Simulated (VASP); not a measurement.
Li4HN: relaxation of the atoms with AM05

Li4HN:

```
N Li H
1.0
    -2.43825    2.43825    4.93845
     2.43825   -2.43825    4.93845
     2.43825    2.43825   -4.93845
N Li H
2 8 2
Direct
  0.95738 0.97888 0.93988
  0.74791 0.25080 0.49410
  0.77544 0.28215 0.87663
  0.65558 0.04001 0.97880
  0.45327 0.91166 0.16987
  0.04911 0.66069 0.02187
  0.98187 0.96993 0.58961
  0.12405 0.18054 0.47326
  0.37787 0.35772 0.42540
  0.68278 0.62275 0.50676
  0.46624 0.46821 0.97395
  0.27823 0.74364 0.50232
```

The cell isn't the ideal one: atoms moved at random, drawn with an rms of 0.15 Å.

```json
{"Program": "VASP 6.6.1", "Task": "relaxation of the atoms", "Functional": "AM05", "Potentials or basis": "VASP PAW PBE potentials, release 64 (N, Li_sv, H)", "Cutoff": "520 eV", "k mesh": "6 × 6 × 6", "Occupations": "fermi-dirac, width 0.02 eV", "Spin": "no spin polarisation", "Atoms held fixed (from 0)": "[0]", "Further INCAR settings": "ALGO = Normal; EDIFF = 1e-06; IBRION = 2; EDIFFG = -0.01; NSW = 40"}
```

* Energy gained by relaxing: 76.1 meV/atom
* Ionic steps: 20
* Band gap on the k mesh: 1.97 eV, indirect (least direct gap 2.34 eV)

Step by step:
| step | energy change (eV) | largest force (eV/Å) | pressure (GPa) |
| --- | --- | --- | --- |
| 1 | 0.0000 | 2.1059 | 1.27 |
| 2 | -0.3991 | 1.7576 | 0.09 |
| 3 | -0.6240 | 1.4259 | -0.89 |
| 4 | -0.6860 | 1.3990 | -0.88 |
| 5 | -0.7309 | 1.3640 | -0.73 |
| 6 | -0.7677 | 1.2741 | -0.73 |
| 7 | -0.8121 | 1.0138 | -0.66 |
| 8 | -0.8462 | 0.8144 | -0.83 |
| 9 | -0.8854 | 0.3477 | -1.12 |
| 10 | -0.9030 | 0.2455 | -0.99 |
| 11 | -0.9044 | 0.2090 | -0.93 |
| 12 | -0.9086 | 0.1545 | -0.94 |
| 13 | -0.9094 | 0.1163 | -0.94 |
| 14 | -0.9114 | 0.0808 | -0.96 |
| 15 | -0.9115 | 0.0670 | -0.98 |
| 16 | -0.9125 | 0.0425 | -0.95 |
| 17 | -0.9126 | 0.0345 | -0.93 |
| 18 | -0.9129 | 0.0155 | -0.95 |
| 19 | -0.9129 | 0.0171 | -0.95 |
| 20 | -0.9130 | 0.0097 | -0.96 |

Final structure:
```xyz
12
Lattice="-2.4383 2.4383 4.9384 2.4383 -2.4383 4.9384 2.4383 2.4383 -4.9384" Properties=species:S:1:pos:R:3 pbc="T T T"
N     2.3441    2.2392    4.9206
N    -0.0949    2.2397    2.4522
Li    0.9114    3.1768    0.8939
Li    0.8376    3.6747   -1.5787
Li    1.3400   -1.1350    5.8324
Li    3.8462    0.8062   -1.5761
Li    1.3422    1.3039    6.4820
Li    1.4070    0.8036   -0.9250
Li    0.9116    0.7402    1.5417
Li    0.8378    1.2367    4.0142
H     2.3433    2.2366   -0.0130
H     2.3442   -0.1978    2.4485
```

Levels at points of the mesh, in eV from the valence-band top:
```csv
k point,band 14,band 15,band 16,band 17,band 18,band 19,band 20,band 21,band 22,band 23
"(0.00, 0.00, 0.00)",-0.90,-0.90,-0.83,-0.37,-0.37,1.97,4.19,4.45,4.69,4.69
"(0.50, 0.00, 0.00)",-0.81,-0.73,-0.56,-0.55,-0.26,2.35,2.89,4.06,5.48,5.70
"(0.00, 0.50, 0.00)",-0.81,-0.73,-0.55,-0.55,-0.25,2.34,2.89,4.06,5.47,5.71
"(0.00, 0.50, 0.50)",-0.81,-0.73,-0.56,-0.55,-0.26,2.34,2.90,4.06,5.48,5.70
"(0.50, 0.00, 0.50)",-0.81,-0.73,-0.56,-0.55,-0.26,2.34,2.89,4.06,5.47,5.71
"(0.50, 0.50, 0.00)",-1.83,-1.00,-1.00,-0.15,-0.15,3.49,3.49,4.57,4.57,6.71
"(0.00, 0.00, 0.50)",-1.83,-1.00,-1.00,-0.15,-0.15,3.49,3.49,4.57,4.57,6.72
"(0.50, 0.50, 0.50)",-0.88,-0.60,-0.60,-0.34,-0.34,4.00,4.00,4.49,4.52,5.14
```

It took 46 min on 1 thread of Intel(R) Xeon(R) 6975P-C (Granite Rapids) (shared host), peak memory 0.53 GiB.

Caveat: the cutoff is under 1.25 times the usual one of these potentials, so pressure, stress and relaxed cells hold a basis-set (Pulay) error; the PAW data sets were made with another functional, which shifts forces and pressure a little. A k mesh can miss the band edges.
